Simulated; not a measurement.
A plane-wave DFT run (scalar-relativistic PAW potentials unless the input names others): input and command.

```yaml
crystal:
  lattice:
    - [4.1055795331, 0.0, 0.0]
    - [-2.0527897666, 3.5555361729, 0.0]
    - [0.0, 0.0, 4.2862023592]
  atoms:
    - { symbol: Ca, position: [0.6666666667, 0.3333333333, 0.0] }
    - { symbol: Ga, position: [0.0, 0.0, 0.5] }
    - { symbol: Si, position: [0.3333333333, 0.6666666667, 0.5] }
basis:
  ecutwfc: 420
kpoints:
  mp_grid: { grid: [12, 12, 10] }
hamiltonian:
  xc: pbesol
  hubbard: { sites: [{ species: Ga, l: p, u_eff: 40.0 }] }
scf:
  occupations: { method: fermi_dirac, width: 0.15 }
  max_iter: 100
output:
  forces: true
  eigenvalues: true
  stress: true
```

```bash
dft run input.yaml --threads 1 --pin off --max-ram 3072MiB --backend cpu --events-out ev --progress --plain --runs-dir out
```

Abridged log:
```
Basis set: ecut = 420 eV, 1203 PW (Γ), exchange–correlation on 60×60×60 points (8 copies of the dense FFT grid, shifted against one another)
Bands: 18, of which v1, the nominal top of the filled ones, is band 14 counted from 1 (13 counted from 0)
Symmetry: 12 space group operations
k-points: 114 of 1440 (time reversal used)
SCF iter   1: F=—  HF=-6142.183671 eV  |F-HF|=—  |Δ(HF+E_count)|=         —  Δρ=7.28e-2  dr2=7.73e0  ethr=3.10e-3  ⟨swp⟩=7.6  Hψ=12731  notcnv=0
SCF iter   2: F=—  HF=-6140.945211 eV  |F-HF|=—  |Δ(HF+E_count)|=    1.24e0  Δρ=4.54e-2  dr2=3.15e0  ethr=3.10e-3  ⟨swp⟩=3.1  Hψ=5364  notcnv=0
SCF iter   3: F=—  HF=-6140.199053 eV  |F-HF|=—  |Δ(HF+E_count)|=   7.46e-1  Δρ=2.77e-2  dr2=7.80e-1  ethr=3.10e-3  ⟨swp⟩=3.5  Hψ=5036  notcnv=0
SCF iter   4: F=—  HF=-6139.727249 eV  |F-HF|=—  |Δ(HF+E_count)|=   4.72e-1  Δρ=7.78e-3  dr2=7.77e-2  ethr=2.89e-3  ⟨swp⟩=3.1  Hψ=4525  notcnv=0
SCF iter   5: F=—  HF=-6139.709657 eV  |F-HF|=—  |Δ(HF+E_count)|=   1.76e-2  Δρ=2.85e-3  dr2=8.23e-3  ethr=2.88e-4  ⟨swp⟩=2.8  Hψ=4081  notcnv=0
SCF iter   6: F=—  HF=-6139.709162 eV  |F-HF|=—  |Δ(HF+E_count)|=   4.95e-4  Δρ=8.88e-4  dr2=7.50e-4  ethr=3.05e-5  ⟨swp⟩=3.2  Hψ=4654  notcnv=0
SCF iter   7: F=—  HF=-6139.709221 eV  |F-HF|=—  |Δ(HF+E_count)|=   5.90e-5  Δρ=2.41e-4  dr2=5.68e-5  ethr=2.78e-6  ⟨swp⟩=3.3  Hψ=4533  notcnv=0
SCF iter   8: F=—  HF=-6139.709210 eV  |F-HF|=—  |Δ(HF+E_count)|=   1.07e-5  Δρ=6.18e-5  dr2=5.22e-6  ethr=2.10e-7  ⟨swp⟩=2.4  Hψ=3703  notcnv=0
SCF iter   9: F=—  HF=-6139.709210 eV  |F-HF|=—  |Δ(HF+E_count)|=   1.63e-7  Δρ=1.33e-5  dr2=2.39e-7  ethr=1.93e-8  ⟨swp⟩=2.6  Hψ=3096  notcnv=0
SCF iter  10: F=-6139.709210 eV  HF=-6139.709210 eV  |F-HF|=4.42e-9  |Δ(HF+E_count)|=   4.23e-8  Δρ=3.48e-6  dr2=9.86e-9  ethr=3.70e-10  ⟨swp⟩=11.1  Hψ=14462  notcnv=0
SCF 1 converged in 10 iterations: F = -6139.709210 eV  dr2 = 9.86e-9
SCF converged after 10 iterations
Free energy (F): -6139.709210 eV
Harris-Foulkes:  -6139.709210 eV  (|F-HF|=4.42e-9)
Internal energy: -6139.613551 eV  (E = F + TS)
E sigma→0 (E₀):  -6139.661381 eV
Entropy (-TS):   -0.095659 eV (-31.886 meV/atom)
Fermi energy:    11.240805 eV
--- Forces (eV/Å), atoms counted from 1 ---
  atom   1  Ca     0.00000000     0.00000000     0.00000000
  atom   2  Ga     0.00000000     0.00000000     0.00000000
  atom   3  Si     0.00000000     0.00000000     0.00000000
--- Stress (GPa, compression-positive) ---
       48.914370       0.000000       0.000000
        0.000000      48.914370       0.000000
        0.000000       0.000000       9.509761
  P = ⅓ Tr σ = 35.7795 GPa (357.795 kbar)
Occupation matrices written to <dir>
```

**Question.** What is wrong with this input?

**Answer.** The fault is an enormous or negative U (hamiltonian.hubbard: not typed → {"sites": [{"species": "Ga", "l": "p", "u_eff": 40.0}]}, the first being the value of the sound run). Setting it back cures it. The run converged all the same, with an energy at zero smearing 6.7 eV/atom above the reference's (the Hamiltonian itself differs), pressure 35.78 GPa, largest force 0.000 eV/Å, no gap on the mesh, so convergence alone doesn't show that an input is right. A reference run on usual settings, whose relaxation ended at this geometry, converged, and the end of its own relaxation has pressure 0.00 GPa, largest force 0.000 eV/Å, no gap on the mesh.

It took 39 s on 1 thread of Arm Neoverse N1 (shared host), peak memory 0.5 GiB.